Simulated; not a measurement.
# TiFe (Pm-3m): notebook

The runs below take TiFe through elastic constants, with PBE, PBEsol.

Program: an electronic-structure code. These are calculated values, not measurements. Logs are shortened: lines on timing, memory, paths and dates and some standing lists are left out, and cuts for length are marked.

### 1 Starting point

The structure is cubic, space group Pm-3m (No. 221). Conventional cell: a = 2.976 Å, b = 2.976 Å, c = 2.976 Å, α = 90.00°, β = 90.00°, γ = 90.00°. Fe (site symmetry m-3m) has 8 Ti at 2.58 Å as nearest neighbours. Ti (site symmetry m-3m) is surrounded by 8 Fe at 2.58 Å.

### 2 Elastic constants, PBE, collinear spin, ferromagnetic start

The input, input.yaml:

```yaml
crystal:
  lattice:
    - [2.976, 0.0, 0.0]
    - [0.0, 2.976, 0.0]
    - [0.0, 0.0, 2.976]
  atoms:
    - { symbol: Fe, position: [0.0, 0.0, 0.0], spin: 3.0 }
    - { symbol: Ti, position: [0.5, 0.5, 0.5], spin: 1.0 }
hamiltonian:
  xc: pbe
  pseudopotentials: { kind: paw }
magnetization:
  spin_polarized: true
kpoints:
  mp_grid: { grid: [7, 7, 7] }
scf:
  occupations: { method: fermi_dirac, width: 0.05 }
output:
  forces: true
  stress: true
elastic:
  mode: relaxed_ion
  stencil: two_point
```

Potentials or basis: built-in PAW.

Launch:

```
> dft run input.yaml --threads 2 --pin off --max-ram 5632MiB --backend cpu --events-out ev --progress --plain --runs-dir out
```

The program printed:

```text
Warning: RAYON_NUM_THREADS=2 ignored (pool sized by the plan → 2); use --threads N
Engine: dft, x86_64-unknown-linux-gnu
Pseudopotentials: kind: paw
Pseudopotential: Fe, paw, valence charge 16, recommended cutoff 420 eV (normal), Fe.paw
Pseudopotential: Ti, paw, valence charge 12, recommended cutoff 420 eV (normal), Ti.paw
Functional definition: PBE
  parameter kappa = 0.804
  parameter beta = 0.06672455060314922
  exchange = pbe_x(kappa = kappa, mu = beta*pi^2/3)
  correlation = pbe_c(beta = beta)
Crystal: 2 atoms, lattice volume = 26.357 Å³
Basis set: ecut = 420 eV, 485 PW (Γ), exchange–correlation on 40×40×40 points (8 copies of the dense FFT grid, shifted against one another)
Bands: 20, of which v1, the nominal top of the filled ones, is band 14 counted from 1 (13 counted from 0)
Symmetry: 48 space group operations
Space group: Pm-3m (ITA 221), of the structure as read, at distance tolerance 3.0e-5 Å
Magnetic group: BNS 221.92 (UNI 1594), of the structure as read, at distance tolerance 3.0e-5 Å
k-points: 20 of 343
Non-local potential: Fe, projectors of the file, l = 0: 3, l = 1: 2, l = 2: 3, l = 3: 1
Non-local potential: Ti, projectors of the file, l = 0: 3, l = 1: 2, l = 2: 3, l = 3: 1
PAW form: soft (Blöchl's): semilocal exchange-correlation on the pseudo side does not see the compensation charge
PAW one-centre angular grid: Fe, 590 points (default); XC on 64 Gauss nodes
PAW one-centre angular grid: Ti, 590 points (default); XC on 64 Gauss nodes
Initial density: superposition of atomic densities (chi_scale 0.1, normalization cell)
Starting moments: Σ|m| = 4 μB on 2 of 2 sites
Initial wavefunctions: pseudopotential atomic-orbital guess
Functional: x = pbe(κ = 0.804, μ = 0.2195149727645171), c = pbe(β = 0.06672455060314922)
SCF 1 converged in 13 iterations: F = -6981.010417 eV  dr2 = 2.72e-12
Bands: 18, of which v1, the nominal top of the filled ones, is band 14 counted from 1 (13 counted from 0)
Initial density: read from a saved state, or passed on in memory by an earlier SCF of this step, an earlier step, the calling program or the single point that the run made first
Stability of the state it starts from, as read at its close in the collinear treatment: not read negative (Ritz values of 1 − χ₀K, real part plus size of imaginary part, from 0.34 to 0.39, by its mixing steps under the symmetry group of the SCF that read it); its run was given moments
iter 1 solved again at ethr=2.88e-9 eV; its pass at ethr=3.10e-3 eV (dr2=8.08e-7 eV) is discarded
SCF iter   1: F=—  HF=-6981.010417 eV  |F-HF|=—  |Δ(HF+E_count)|=         —  Δρ=4.90e-8 (↑4.90e-8 ↓4.90e-8)  dr2=1.84e-12  dr2_m=0.00e0  M=0.000 μB ∫|m|=0.000 μB  β_m=0.30  ethr=2.88e-9  ⟨swp⟩=3.1  Hψ=2546  notcnv=0
eigensolver tolerance schedule: the retry pair's looser diagonalisation over-reported the residual by 438034.40 of it (diagonalisation noise at 0.69 of the residual, at the tolerance the schedule requests for it); recorded, not acted on — ethr = c·dr2/N_el stays at c = 1.0e-1
preconditioner: auto → none  [insulator: Δε(μ)=0.429 eV  Ē_g=3.635 eV  σ=0.050 eV  W_gap=0.56  n_scr=6 (ndim 8)  ℏωp=25.1 eV  f_vac=0.000  D(μ)=0.43/eV (n_scr^D=0)  ε∞_Penn≈48.5]
SCF iter   2: F=—  HF=-6981.010417 eV  |F-HF|=—  |Δ(HF+E_count)|=  8.54e-10  Δρ=1.09e-7 (↑1.09e-7 ↓1.09e-7)  dr2=1.42e-11  dr2_m=0.00e0  M=0.000 μB ∫|m|=0.000 μB  β_m=0.30  ethr=6.58e-15 (applied; sched 1.00e-12)  ⟨swp⟩=4.0  Hψ=1012  notcnv=0
SCF iter   3: F=—  HF=-6981.010417 eV  |F-HF|=—  |Δ(HF+E_count)|=  1.82e-12  Δρ=6.46e-8 (↑6.46e-8 ↓6.46e-8)  dr2=4.38e-12  dr2_m=0.00e0  M=0.000 μB ∫|m|=0.000 μB  β_m=0.20  ethr=5.06e-14 (applied; sched 1.00e-12)  ⟨swp⟩=1.9  Hψ=384  notcnv=0
SCF iter   4: F=—  HF=-6981.010417 eV  |F-HF|=—  |Δ(HF+E_count)|=  9.09e-13  Δρ=2.20e-8 (↑2.20e-8 ↓2.20e-8)  dr2=4.45e-13  dr2_m=0.00e0  M=0.000 μB ∫|m|=0.000 μB  β_m=0.43  ethr=1.56e-14 (applied; sched 1.00e-12)  ⟨swp⟩=1.0  Hψ=360  notcnv=0
SCF iter   5: F=-6981.010417 eV  HF=-6981.010417 eV  |F-HF|=2.73e-12  |Δ(HF+E_count)|=  9.09e-13  Δρ=7.13e-9 (↑7.13e-9 ↓7.13e-9)  dr2=2.99e-14  dr2_m=0.00e0  M=0.000 μB ∫|m|=0.000 μB  ethr=1.00e-12  ⟨swp⟩=2.2  Hψ=1090  notcnv=0
SCF 2 converged in 5 iterations: F = -6981.010417 eV  dr2 = 2.99e-14
Crystal: 2 atoms, lattice volume = 26.304 Å³
Symmetry: 16 space group operations
k-points: 40 of 343
[... 57 lines left out ...]
SCF iter   5: F=—  HF=-6981.010391 eV  |F-HF|=—  |Δ(HF+E_count)|=  8.18e-10  Δρ=3.93e-7 (↑3.93e-7 ↓3.93e-7)  dr2=6.95e-11  dr2_m=0.00e0  M=0.000 μB ∫|m|=0.000 μB  β_m=0.53  ethr=5.03e-13 (applied; sched 1.00e-12)  ⟨swp⟩=2.0  Hψ=2051  notcnv=0
SCF iter   6: F=—  HF=-6981.010391 eV  |F-HF|=—  |Δ(HF+E_count)|=  5.09e-11  Δρ=2.36e-7 (↑2.36e-7 ↓2.36e-7)  dr2=3.13e-11  dr2_m=0.00e0  M=0.000 μB ∫|m|=0.000 μB  β_m=0.51  ethr=2.48e-13 (applied; sched 1.00e-12)  ⟨swp⟩=2.5  Hψ=1667  notcnv=0
SCF iter   7: F=—  HF=-6981.010391 eV  |F-HF|=—  |Δ(HF+E_count)|=  4.55e-12  Δρ=7.93e-8 (↑7.93e-8 ↓7.93e-8)  dr2=3.69e-12  dr2_m=0.00e0  M=0.000 μB ∫|m|=0.000 μB  β_m=0.57  ethr=1.12e-13 (applied; sched 1.00e-12)  ⟨swp⟩=2.2  Hψ=1515  notcnv=0
SCF iter   8: F=—  HF=-6981.010391 eV  |F-HF|=—  |Δ(HF+E_count)|=   5.40e-7  Δρ=1.85e-7 (↑1.85e-7 ↓1.85e-7)  dr2=2.80e-11  dr2_m=0.00e0  M=0.000 μB ∫|m|=0.000 μB  β_m=0.57  ethr=1.32e-14 (applied; sched 1.00e-12)  ⟨swp⟩=3.0  Hψ=2600  notcnv=0
SCF iter   9: F=—  HF=-6981.010391 eV  |F-HF|=—  |Δ(HF+E_count)|=    0.00e0  Δρ=1.76e-7 (↑1.76e-7 ↓1.76e-7)  dr2=2.36e-11  dr2_m=0.00e0  M=0.000 μB ∫|m|=0.000 μB  β_m=0.43  ethr=1.00e-13 (applied; sched 1.00e-12)  ⟨swp⟩=1.0  Hψ=1152  notcnv=0
SCF iter  10: F=—  HF=-6981.010391 eV  |F-HF|=—  |Δ(HF+E_count)|=  6.37e-12  Δρ=1.07e-7 (↑1.07e-7 ↓1.07e-7)  dr2=9.51e-12  dr2_m=0.00e0  M=0.000 μB ∫|m|=0.000 μB  β_m=0.61  ethr=8.43e-14 (applied; sched 1.00e-12)  ⟨swp⟩=1.0  Hψ=1152  notcnv=0
SCF iter  11: F=—  HF=-6981.010391 eV  |F-HF|=—  |Δ(HF+E_count)|=  1.82e-12  Δρ=2.56e-8 (↑2.56e-8 ↓2.56e-8)  dr2=3.86e-13  dr2_m=0.00e0  M=0.000 μB ∫|m|=0.000 μB  β_m=0.65  ethr=3.40e-14 (applied; sched 1.00e-12)  ⟨swp⟩=2.1  Hψ=1492  notcnv=0
SCF iter  12: F=—  HF=-6981.010391 eV  |F-HF|=—  |Δ(HF+E_count)|=  9.09e-13  Δρ=1.38e-8 (↑1.38e-8 ↓1.38e-8)  dr2=1.95e-13  dr2_m=0.00e0  M=0.000 μB ∫|m|=0.000 μB  β_m=0.47  ethr=1.00e-12  ⟨swp⟩=3.2  Hψ=3240  notcnv=0
SCF iter  13: F=-6981.010391 eV  HF=-6981.010391 eV  |F-HF|=9.09e-13  |Δ(HF+E_count)|=  9.09e-13  Δρ=1.09e-8 (↑1.09e-8 ↓1.09e-8)  dr2=9.90e-14  dr2_m=0.00e0  M=0.000 μB ∫|m|=0.000 μB  ethr=1.00e-12  ⟨swp⟩=2.1  Hψ=2266  notcnv=0
SCF 6 converged in 13 iterations: F = -6981.010391 eV  dr2 = 9.90e-14
SCF converged after 5 iterations
Magnetization: 0.0000 μB (14.0000 up, 14.0000 down)
Absolute magnetization: 0.0000 μB (∫|ρ↑−ρ↓|)
Spin contamination: 0.0000 ħ² per cell (⟨S²⟩ above its minimum at these occupations)
Per-site moments (μB) at R_I (Å): [(0.0, 1.0631327856857768), (0.0, 1.0631327856857768)]
Free energy (F): -6981.010417 eV
Harris-Foulkes:  -6981.010417 eV  (|F-HF|=2.73e-12)
Internal energy: -6981.006861 eV  (E = F + TS)
E sigma→0 (E₀):  -6981.008639 eV
Entropy (-TS):   -0.003556 eV (-1.778 meV/atom)
Fermi energy:    17.006542 eV
--- Per-component energies (eV) ---
  E_band       = -353.924326
  E_kinetic    = 628.377532
  E_local      = -2961.413602  (includes V_loc(G=0)·N_el)
  E_nonlocal   = 221.086031
  E_hartree    = 1250.963162
  E_xc         = -217.239430
  E_vxc        = -276.278853  (∫ρ·V_xc dr)
  E_paw        = -2412.071250  (= ΣΔE_a)
  E_vpaw       = -467.622660  (= ΣTr[D̂ρ^β])
  E_aug_tail   = 0.000892  (compensation charges beyond the density's cutoff)
  E_ewald      = -3490.710198
  E_smearing   = -0.003556  (= −TS)
  E_closure    = -0.000000  (closes the sum)
  Σ components = -6981.010417   (vs F -6981.010417, Δ=0.00e0)
--- Forces (eV/Å), atoms counted from 1 ---
  atom   1  Fe     0.00000000     0.00000000     0.00000000
  atom   2  Ti    -0.00000000     0.00000000     0.00000000
  max |Σ_I F_I| component: 6.31e-30 eV/Å
--- Stress (GPa, compression-positive) ---
       -3.981230       0.000000       0.000000
        0.000000      -3.981230       0.000000
        0.000000       0.000000      -3.981230
  P = ⅓ Tr σ = -3.9812 GPa (-39.812 kbar)
--- Band table (eV; the first three rows and the last of 40) ---
  k-point 0 ↑: bands = ["-69.8186", "-39.8822", "-35.8753", "-35.8753", "-35.8753", "-15.9880", "-15.9880", "-15.9880", "9.6144", "13.4049", "13.4049", "16.0487", "16.0487", "16.0487", "18.2814", "18.2814", "20.1138", "20.1138"]
  k-point 1 ↑: bands = ["-69.8181", "-39.8775", "-35.8807", "-35.8745", "-35.8745", "-16.0487", "-15.9843", "-15.9843", "10.0225", "13.5980", "13.5998", "16.0213", "16.0213", "16.1360", "18.0389", "18.3644", "19.5814", "19.5814"]
  k-point 2 ↑: bands = ["-69.8168", "-39.8671", "-35.8929", "-35.8728", "-35.8728", "-16.1831", "-15.9757", "-15.9757", "11.1507", "13.9609", "14.1455", "15.9819", "15.9819", "16.3525", "17.3809", "18.4137", "18.6288", "18.6288"]
  k-point 19 ↓: bands = ["-69.8106", "-39.7918", "-35.9057", "-35.9055", "-35.9055", "-16.2148", "-16.2148", "-16.2144", "14.6405", "14.8775", "14.8775", "15.1729", "15.2302", "15.2302", "17.2550", "17.2550", "20.1991", "20.1991"]
--- Elastic constants: 2 strain directions × 2 members + reference (group order 48) ---
  dense FFT box of the reference and of every strained cell: 20×20×20
  strains applied: 11, 23; error gains: componentwise 1.00 (the most a stress slope's error grows in a printed constant), spectral 1.73 (1 for all six strains in a standard setting)
  C = ∂σ_k/∂η_j (tension-positive GPa; Voigt order 11 22 33 23 13 12):
       357.855     86.293     86.293     -0.000     -0.000     -0.000
        86.293    357.855     86.293     -0.000     -0.000     -0.000
        86.293     86.293    357.855     -0.000     -0.000     -0.000
        -0.000     -0.000     -0.000     67.470      0.000      0.000
         0.000      0.000     -0.000      0.000     67.470      0.000
        -0.000     -0.000      0.000      0.000      0.000     67.470
  reference stress σ⁰ (GPa):      3.981      3.981      3.981     -0.000     -0.000     -0.000
  C* (energy form; C + prestress term) asymmetry max|C*_kj − C*_jk| = 1.421e-14 GPa — a small one proves nothing (zero by symmetry where the batch's group is 432, −43m or m−3m); a large one is finite-difference/SCF noise where every solve meets its electron count
  moduli (Voigt/Reuss/Hill, GPa): K = 176.81/176.81/176.81   G = 94.79/84.47/89.63   E = 230.03   ν = 0.283
  mechanically stable: yes (min eigenvalue of sym C = 67.47 GPa)
  strain η (Voigt 11):  stress-route row diagonal C_11 = 357.85 GPa, energy-path curvature d²(F+E_count+ΔE)/dδ²/Ω₀ = 359.86 GPa
         δ    σ_11 (GPa)             F (eV)   n_scf  n_hpsi   n_pw
    -2.000e-3       3.2611       -6981.0116053      10   14492    526   relax 0 steps, max|allowed force component| 1.50e-29 eV/Å
     2.000e-3       4.6925       -6981.0089815      11   14343    526   relax 0 steps, max|allowed force component| 3.31e-29 eV/Å
  strain η (Voigt 23):  stress-route row diagonal C_44 = 67.47 GPa, energy-path curvature d²(F+E_count+ΔE)/dδ²/Ω₀ = 67.31 GPa
         δ    σ_23 (GPa)             F (eV)   n_scf  n_hpsi   n_pw
    -2.000e-3      -0.1349       -6981.0103914      16   33822    526   relax 0 steps, max|allowed force component| 1.19e-28 eV/Å
     2.000e-3       0.1349       -6981.0103914      13   28689    526   relax 0 steps, max|allowed force component| 1.36e-29 eV/Å
```

It took 3.6 s on 2 threads of Intel Xeon 6975P-C (Granite Rapids), shared host; peak memory 0.47 GiB.

What came out:

```
Free energy                     : -6981.0104 eV
Pressure                        : -4.0 GPa
Band gap on the k mesh          : none (metal or under the smearing width)
Net moment                      : 0.00 μB per cell
Absolute moment                 : 0.00 μB per cell
Elastic constants C11, C12, C44 : 358, 86, 67 GPa
Voigt bulk modulus              : 177 GPa
```

Elastic tensor in Voigt notation (GPa, in the Cartesian axes of the cell as first typed):
```
358  86  86   0   0   0
 86 358  86   0   0   0
 86  86 358   0   0   0
  0   0   0  67   0   0
  0   0   0   0  67   0
  0   0   0   0   0  67
```

Caveat: the cell is more than 3 GPa from zero pressure, which shifts response properties; the starting moments collapsed, and a magnetic state may lie lower; elastic constants of metals need much finer meshes, so these are rough.

### 3 Elastic constants, PBEsol, collinear spin, ferromagnetic start

Changes to input.yaml since step 2:

```diff
@@ -9,3 +9,3 @@
 hamiltonian:
-  xc: pbe
+  xc: pbesol
   pseudopotentials: { kind: paw }
```

Potentials or basis: built-in PAW.

Launch:

```
> dft run input.yaml --threads 2 --pin off --max-ram 5632MiB --backend cpu --events-out ev --progress --plain --runs-dir out
```

Wall time 3.6 s (2 threads of Intel Xeon 6975P-C (Granite Rapids), shared host); peak memory 0.48 GiB.

Results (log left out):

```
Free energy                     : -6923.6503 eV
Pressure                        : -11.2 GPa
Band gap on the k mesh          : none (metal or under the smearing width)
Net moment                      : 0.00 μB per cell
Absolute moment                 : 0.00 μB per cell
Elastic constants C11, C12, C44 : 344, 73, 62 GPa
Voigt bulk modulus              : 164 GPa
```

Levels at points of the mesh, in eV from the Fermi level:
Spin up:
```csv
k point,band 11,band 12,band 13,band 14,band 15,band 16,band 17,band 18
"(0.00, 0.00, 0.00)",-3.61,-0.92,-0.92,-0.92,1.28,1.28,3.16,3.16
```
Spin down:
```csv
k point,band 11,band 12,band 13,band 14,band 15,band 16,band 17,band 18
"(0.00, 0.00, 0.00)",-3.61,-0.92,-0.92,-0.92,1.28,1.28,3.16,3.16
```

Elastic tensor in Voigt notation (GPa, in the Cartesian axes of the cell as first typed):
```
344  73  73   0   0   0
 73 344  73   0   0   0
 73  73 344   0   0   0
  0   0   0  62   0   0
  0   0   0   0  62   0
  0   0   0   0   0  62
```

Caveat: the cell is more than 3 GPa from zero pressure, which shifts response properties; the starting moments collapsed, and a magnetic state may lie lower; elastic constants of metals need much finer meshes, so these are rough; the PAW data sets come from PBE, with cores solved anew for the run's functional, which leaves a small shift of forces and pressure.
